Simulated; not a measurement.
TlBr:

```
Tl Br
1.0
     3.98000    0.00000    0.00000
     0.00000    3.98000    0.00000
     0.00000    0.00000    3.98000
Tl Br
1 1
Direct
  0.00000 0.00000 0.00000
  0.50000 0.50000 0.50000
```

| Property | Result |
| --- | --- |
| Program | unnamed code |
| Task | relaxation of cell and atoms |
| Functional | PBEsol |
| Dispersion | D3(BJ) |
| Potentials or basis | all-electron LAPW, scalar-relativistic |
| Basis error allowed | 0.001 eV/atom |
| k mesh | 7 × 7 × 7 |
| Occupations | fermi-dirac, width 0.05 eV |
| Spin | no spin polarisation |

At the start: volume 31.52 Å³/atom.

Task: Where does the relaxation end?

Result: Over 6 steps the energy falls by 28.2 meV/atom and the volume is 28.35 Å³/atom (-10.1 %); space group Pm-3m (No. 221, to 0.05 Å).

Step by step:
| step | energy change (eV) | largest force (eV/Å) | volume (Å³) |
| --- | --- | --- | --- |
| 1 | 0.0000 | 0.0000 | 63.04 |
| 2 | -0.0454 | 0.0000 | 59.31 |
| 3 | -0.0546 | 0.0000 | 55.72 |
| 4 | -0.0563 | 0.0000 | 56.80 |
| 5 | -0.0563 | 0.0000 | 56.71 |
| 6 | -0.0563 | 0.0000 | 56.71 |

Final structure:
```xyz
2
Lattice="3.8419 0.0000 0.0000 0.0000 3.8419 0.0000 0.0000 0.0000 3.8419" Properties=species:S:1:pos:R:3 pbc="T T T"
Tl    0.0000    0.0000    0.0000
Br    1.9209    1.9209    1.9209
```

Caveat: the volume moved by -10 % from the deposited cell, more than functionals usually miss.

Cost: the PBEsol+D3(BJ) cell relaxation behind this (2 atoms in its input) needed 18 s of wall time on one thread of Intel Xeon Platinum 8375C (Ice Lake), with a peak memory of 0.34 GiB. Command: `dft run input.yaml --threads 1 --pin off --max-ram 3072MiB --backend cpu --events-out ev --progress --plain --runs-dir out`. The host was shared, and the program was a development build.
